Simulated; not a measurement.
A run of the program:

File input.yaml:

```yaml
crystal:
  lattice:
    - [-1.8955, 1.8955, 6.4145]
    - [1.8955, -1.8955, 6.4145]
    - [1.8955, 1.8955, -6.4145]
  atoms:
    - { symbol: Ni, position: [0.234474, 0.744454, 0.478682], spin: 1.0 }
    - { symbol: Ni, position: [0.75456, 0.23226, 0.485725], spin: 1.0 }
    - { symbol: K, position: [0.007221, 0.003552, 0.008687] }
    - { symbol: S, position: [0.647916, 0.635782, -0.00093] }
    - { symbol: S, position: [0.371261, 0.359795, 0.008881] }
hamiltonian:
  xc: pbe
  pseudopotentials: { kind: paw }
magnetization:
  spin_polarized: true
kpoints:
  mp_grid: { grid: [10, 10, 10] }
scf:
  occupations: { method: fermi_dirac, width: 0.05 }
output:
  forces: true
  stress: true
  eigenvalues: true
```

Potentials or basis: built-in PAW.

Run with:

```sh
$ dft run input.yaml --threads 2 --pin off --max-ram 5120MiB --backend cpu --events-out ev --progress --plain --runs-dir out
```

Hardware: 2 threads of Intel(R) Xeon(R) Processor @ 2.70GHz, on a shared host.

Q: Estimate the wall time of this run.

A: Run time: 5.8 min on 2 threads of Intel(R) Xeon(R) Processor @ 2.70GHz (shared host), peak memory 2.2 GiB. Counts: scf iterations 18, plane waves 1817, k points 504, bands 36.
